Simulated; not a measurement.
## Nb3N5: ⁹³Nb nuclear quadrupole resonance

Cell: a computed structure from the Materials Project (it need not be an observed phase), atoms as given.

Space group Cmcm (No. 63); a = 3.8993, b = 10.3988, c = 10.3936 Å.

| site | Wyckoff | site symmetry | x | y | z |
| --- | --- | --- | --- | --- | --- |
| Nb1 | 8f | m.. | 0.5000 | 0.6308 | 0.4403 |
| Nb3 | 4c | m2m | 0.5000 | 0.7023 | 0.7500 |
| N7 | 8f | m.. | 0.5000 | 0.8088 | 0.9254 |
| N8 | 8f | m.. | 0.5000 | 0.5474 | 0.6196 |
| N11 | 4c | m2m | 0.5000 | 0.7355 | 0.2500 |

One atom of each set is listed; the run and its k-mesh use a cell of 16 atoms with edges of 5.55, 5.55, 10.39 Å.

Method: Kohn–Sham DFT, r2SCAN, plane waves and PAW, scalar-relativistic, 500 eV cutoff, Γ-centred 8×8×3 k-points, Fermi–Dirac smearing 0.02 eV.

⁹³Nb: I = 9/2, Q = -320.0 mb (year-2017 value). Static lattice, zero field.

(1) Predict the zero-field ⁹³Nb lines of each site.

## Answers

(1) For I = 9/2 and η = 0 the lines are |C_Q|/24 times 1, 2, 3 and 4; η shifts the lowest up most. At large η the states mix, and weaker lines appear at sums of the main ones; lines under 5 % of the strongest are left out.

```
site  atoms  V_zz (10²¹ V/m²)  C_Q (MHz)     η        line frequencies (MHz)
 Nb1      4              3.78      -29.2  0.71  2.48, 3.29, 3.49, 4.66, 5.77
 Nb3      2              3.63      -28.1  0.93  2.78, 2.97, 4.08, 4.34, 5.75
```

At this cell the r2SCAN pressure is -6 GPa, so with r2SCAN the cell would shrink if it were relaxed. The entry's cell may itself be off. The largest force is 0.4 eV/Å, so the atoms aren't at the calculated equilibrium and relaxing them would move these values. Without spin–orbit coupling (the program notes it for Nb) the gradients can shift by some per cent, and by up to a factor of two, as the program warns.

Timing: the run behind this (16 atoms in its input) took 2 min of wall time on one thread of Arm Neoverse V2. The command was `dft run input.yaml --threads 1 --pin off --max-ram 2560MiB --backend cpu --events-out ev --progress --plain --runs-dir out`. The host was shared, so the time is rough. The program was a development build.
